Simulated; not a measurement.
**CO on several surfaces: where does it stick?**

Plane-wave DFT, PBE+D3(BJ), scalar-relativistic PAW potentials, cutoff 420 eV, no spin-orbit coupling; no spin polarisation. One CO on the relaxed slab of each surface, relaxed from 2 to 3 starts; the lowest end is kept. E_ads counts from the clean slab and the free molecule, negative is bound, no zero-point or thermal terms.

| surface | area per molecule (Å²) | slab thickness (Å) |
| --- | --- | --- |
| ZrN (Fm-3m)(111), top plane Zr | 36 | 6.6 |
| ZnS (F-43m)(110), top plane ZnS | 41 | 5.7 |
| Ru (P6_3/mmc)(001), top plane Ru | 25 | 6.4 |
| TiO₂ (P4_2/mnm)(110), top plane O | 39 | 5.8 |

Order the surfaces by binding, and say what becomes of the molecule.

| surface | E_ads (eV) | ends as | lowest atom over the slab (Å) |
| --- | --- | --- | --- |
| ZrN (Fm-3m)(111), top plane Zr | -3.41 | one piece | 1.23 |
| Ru (P6_3/mmc)(001), top plane Ru | -2.15 | one piece | 1.89 |
| ZnS (F-43m)(110), top plane ZnS | -0.43 | one piece | 1.44 |
| TiO₂ (P4_2/mnm)(110), top plane O | -0.17 | one piece | 1.97 |

What does that mean for selective growth or etching at 400 K?

Where it stays in one piece the residence time is τ = 10⁻¹³ s × exp(−E_ads/k_BT): ZrN (Fm-3m)(111), top plane Zr 10^30 s, Ru (P6_3/mmc)(001), top plane Ru 10^14 s, ZnS (F-43m)(110), top plane ZnS 10^-8 s, TiO₂ (P4_2/mnm)(110), top plane O 10^-11 s. Times of over a second mean that it doesn't desorb within a process step: it stays, reacts or is displaced. The spread of 3.24 eV between the strongest and the weakest surface is 94 k_BT, which favours ZrN (Fm-3m)(111), top plane Zr. Selectivity in a process also hangs on barriers, coverage, defects and the groups that really cover the surface; few starts were tried, so lower ends can exist.

Slabs are thin, meshes coarse (errors of a tenth or two of an eV), and their faces ideal or simply closed, not reconstructed as in a reactor.

Cost: about 240 core-minutes for the runs cited, on Arm Neoverse V1, Arm Neoverse V2, Intel Xeon Platinum 8259CL (Skylake/Cascade Lake) (shared hosts).